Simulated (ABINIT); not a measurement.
A run of ABINIT 10.8.3 (patched build) is set up as follows.

File run.abi:

```
ndtset 7
scalecart1 3*0.9795861087
scalecart2 3*0.9864848297
scalecart3 3*0.9932883884
scalecart4 3*1.0000000000
scalecart5 3*1.0066227096
scalecart6 3*1.0131594038
scalecart7 3*1.0196128224

pp_dirpath "./"
pseudos "Cu.GGA_PBE-JTH.xml, Ni.GGA_PBE-JTH.xml"

acell 4.6705794491 4.6705794492 7.7478274112
rprim
     1.0000000000     0.0000000000     0.0000000000
    -0.5000000000     0.8660254038     0.0000000000
     0.0000000000     0.0000000000     1.0000000000
ntypat 2
znucl 29 28
natom 2
typat 1 2
xred
     0.0000000000     0.0000000000     0.5000000000
     0.6666666667     0.3333333333     0.0000000000

ecut 1115.666836 eV
pawecutdg 63.0
pawxcdev 0

kptopt 1
ngkpt 12 12 7
nshiftk 1
shiftk 0.0 0.0 0.0

ixc 11

nband 23
occopt 3
tsmear 0.05 eV

nsppol 2
spinat
     0.0000000000     0.0000000000     0.6000000000
     0.0000000000     0.0000000000     1.0000000000

nstep 100
tolvrs 1.0e-9

iomode 3
prtwf 0
prtden 0
prteig 0
prtebands 0
```

Potentials or basis: JTH PAW PBE v2.0.

Run with:

```bash
$ mpirun --bind-to none -np 4 abinit run.abi > log 2>&1
```

What does it give for the pressure derivative of the bulk modulus?

5.3.

Predict the bulk modulus at fixed shape and positions.

166 GPa.

Energy against volume, from the lowest point:
| volume (Å³/atom) | energy (meV/atom) |
| --- | --- |
| 10.194 | 79.50 |
| 10.411 | 50.50 |
| 10.628 | 28.86 |
| 10.845 | 13.71 |
| 11.062 | 4.31 |
| 11.279 | 0.00 |
| 11.496 | 0.25 |

Caveat: pressures at fixed basis lie under the slope of the energies; the cell was scaled at fixed shape and fractional positions, which overstates the stiffness of a crystal with free parameters, most of all of layers and chains.

The PBE equation of state behind this (2 atoms in its input) needed 13 min (wall time) on 4 MPI ranks of Arm Neoverse V1. The host was shared, so the time is rough.
